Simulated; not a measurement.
**A run on HgTe that went wrong**

Someone meant to compute HgTe with r2SCAN, plane waves and PAW and wrote this input.

```yaml
crystal:
  lattice:
    - [4.6554375016, 0.0, 0.0]
    - [-2.3277187508, 4.0317271421, 0.0]
    - [0.0, 0.0, 10.42318864]
  atoms:
    - { symbol: Hg, position: [0.31614153, 0.31614153, 0.0] }
    - { symbol: Hg, position: [0.0, 0.68385847, 0.6666666667] }
    - { symbol: Hg, position: [0.68385847, 0.0, 0.3333333333] }
    - { symbol: Te, position: [0.48557095, 0.48557095, 0.5] }
    - { symbol: Te, position: [0.0, 0.51442905, 0.1666666667] }
    - { symbol: Te, position: [0.51442905, 0.0, 0.8333333333] }
basis:
  ecutwfc: 500
kpoints:
  mp_grid: { grid: [6, 6, 4] }
hamiltonian:
  xc: r2scan
  hubbard: { sites: [{ species: Fe, l: d, u_eff: 4.0 }] }
scf:
  occupations: { method: gaussian, width: 0.02 }
output:
  forces: true
  stress: true
  eigenvalues: true
```

Command:

```bash
dft run input.yaml --threads 1 --pin off --max-ram 2560MiB --backend cpu --events-out ev --progress --plain --runs-dir out
```

The program printed:

```text
Error: inconsistent input (hamiltonian.hubbard.sites[].species, crystal.atoms): hamiltonian.hubbard: Fe is not a species of this cell
```

**Question.** What is the cause?
A. A Hubbard U on a species that isn't in the cell
B. A charge on a gapped cell under fixed occupations
C. A cutoff meant in rydberg typed as eV
D. A relaxation cut at too few steps
E. Starting moments without spin polarisation

**Answer.** A. The entry names no atom of the cell. The cure is the entry removed.

Fix:

```diff
 hamiltonian:
-  hubbard: { sites: [{ species: Fe, l: d, u_eff: 4.0 }] }
```

Result of the mended run: a pressure of -0.15 GPa, a largest force of 0.032 eV/Å, a gap on the mesh of 0.87 eV.

Time of the mended run: 120 s on 1 thread of Intel(R) Xeon(R) Processor @ 2.50GHz (Skylake/Cascade Lake) (shared host), peak memory 0.93 GiB.

This form isn't the usual stable structure of the compound.